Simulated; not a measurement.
Geometry optimisation: input, command and trajectory.

```yaml
crystal:
  lattice:
    - [-2.0567419572, 2.0567419572, 4.935656922]
    - [2.0567419572, -2.0567419572, 4.935656922]
    - [2.0567419572, 2.0567419572, -4.935656922]
  atoms:
    - { symbol: "Y", position: [0.0, 0.0, 0.0] }
    - { symbol: Si, position: [0.3831207521, 0.3831207521, 0.0] }
    - { symbol: Si, position: [0.6168792479, 0.6168792479, 0.0] }
    - { symbol: Pd, position: [0.75, 0.25, 0.5] }
    - { symbol: Pd, position: [0.25, 0.75, 0.5] }
basis:
  ecutwfc: 420
kpoints:
  mp_grid: { grid: [12, 12, 12] }
hamiltonian:
  xc: pbe
scf:
  occupations: { method: gaussian, width: 0.1 }
output:
  forces: true
  stress: true
  eigenvalues: true
relax:
  adjacent_minimum: "off"
  f_tol: 0.01
  max_steps: 30
  cell: { stress_tol: 0.1, fix: [volume] }
```

```bash
dft run input.yaml --threads 1 --pin off --max-ram 2560MiB --backend cpu --events-out ev --progress --plain --runs-dir out
```

These are results of an electronic-structure code, DFT PBE, scalar-relativistic, plane waves, PAW, not measurements.

The volume is held at 0.97 times that of the relaxed cell.

Of 4 frames 3 are shown, positions in Å and forces in eV/Å; the SCF threshold varies from step to step. Steps run on the plane waves of an earlier cell, with a Pulay correction in the pressure. The basis is chosen afresh for the last frame, the zero of the energies, and at times for earlier ones too; energy and pressure step there, also at an unchanged geometry.

```xyz
5
Lattice="-2.0567 2.0567 4.9357 2.0567 -2.0567 4.9357 2.0567 2.0567 -4.9357" Properties=species:S:1:pos:R:3:forces:R:3 pbc="T T T" step=1 free_energy_over_end_meV_per_atom=0.28 pressure_GPa=4.45
Y     0.0000    0.0000    0.0000    0.0000    0.0000    0.0000
Si    0.0000    0.0000    3.7819    0.0000    0.0000    0.1036
Si    0.0000    0.0000    6.0894    0.0000    0.0000   -0.1036
Pd    0.0000    2.0567    2.4678    0.0000    0.0000    0.0000
Pd    2.0567    0.0000    2.4678    0.0000    0.0000    0.0000
5
Lattice="-2.0533 2.0533 4.9520 2.0533 -2.0533 4.9520 2.0533 2.0533 -4.9520" Properties=species:S:1:pos:R:3:forces:R:3 pbc="T T T" step=2 free_energy_over_end_meV_per_atom=0.05 pressure_GPa=4.35
Y     0.0000    0.0000    0.0000    0.0000    0.0000    0.0000
Si    0.0000    0.0000    3.7996    0.0000    0.0000    0.0548
Si    0.0000    0.0000    6.1043    0.0000    0.0000   -0.0548
Pd    0.0000    2.0533    2.4760    0.0000    0.0000    0.0000
Pd    2.0533    0.0000    2.4760    0.0000    0.0000    0.0000
5
Lattice="-2.0514 2.0514 4.9613 2.0514 -2.0514 4.9613 2.0514 2.0514 -4.9613" Properties=species:S:1:pos:R:3:forces:R:3 pbc="T T T" step=4 free_energy_over_end_meV_per_atom=0.00 pressure_GPa=4.27
Y     0.0000    0.0000    0.0000    0.0000    0.0000    0.0000
Si    0.0000    0.0000    3.8111    0.0000    0.0000   -0.0010
Si    0.0000    0.0000    6.1115    0.0000    0.0000    0.0010
Pd    0.0000    2.0514    2.4806    0.0000    0.0000    0.0000
Pd    2.0514    0.0000    2.4806    0.0000    0.0000    0.0000
```

It took 81 s on 1 thread of Arm Neoverse V2, on a shared host, peak memory 0.62 GiB.